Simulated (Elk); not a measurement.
# Na K-edge absorption of NaF

```
CELL_PARAMETERS angstrom
0.00000 2.28589 2.28589
2.28589 0.00000 2.28589
2.28589 2.28589 0.00000
ATOMIC_POSITIONS crystal
Na 0.00000 0.00000 0.00000
F 0.50000 0.50000 0.50000
```

Atom numbers follow the list: Na1, F2.

The cell is the one relaxed in the Materials Project (mp-682), not relaxed further here; entries there can be hypothetical.

Level of theory: DFT, PBE, all-electron APW+lo, Dirac cores, scalar-relativistic bands (Elk 11.2.3 with local patches).

The runs use a Γ-centred 10×10×10 k mesh, Fermi–Dirac smearing of 0.272 eV, R·Kmax = 8 on the mean sphere radius, lmax = 10, no spin polarisation; Elk's stock basis has no local orbital for empty d or f shells, so empty levels can lie too high; no run of a second program bears this one out, and levels, gaps and moments can depend on Elk's basis and start.

The Na 1s shell is put among the bands by a local orbital, and Im ε is summed over dipole transitions between independent particles: no core hole and no many-body shifts, Lorentzian width 0.27 eV, then smoothed by a Gaussian of σ = 0.45 eV. The mean is that of the xx, yy and zz components. Energies count from the threshold (the core level to the lowest empty state), 1030 eV on the Kohn–Sham scale; measured edges lie higher. Heights depend on the basis. Peak positions grow less certain, by 1 to 2 eV, past some 12 eV over an onset, and fine ripples come from the finite k mesh.

Intensity scaled to 100 at the maximum of the mean:

```
E − threshold (eV)  mean
              -1.4     1
              -0.8     1
              -0.1     1
               0.5     1
               1.1     2
               1.8     4
               2.4     6
               3.0    10
               3.7    14
               4.3    20
               4.9    24
               5.6    25
               6.2    28
               6.8    33
               7.5    27
               8.1    17
               8.7    14
               9.4    15
              10.0    18
              10.6    24
              11.3    33
              11.9    46
              12.6    64
              13.2    87
              13.8   100
              14.5    77
              15.1    48
              15.7    35
              16.4    28
              17.0    22
              17.6    21
```

(1) List the distinct peaks of the mean spectrum (prominence of 5 units or more within this range), on the full energy grid.

Results:

(1) 6.8 eV (33), 13.8 eV (100).

Time and hardware: the Elk run behind this (2 atoms in its input) took 40 s of wall time on one thread (processor not recorded).
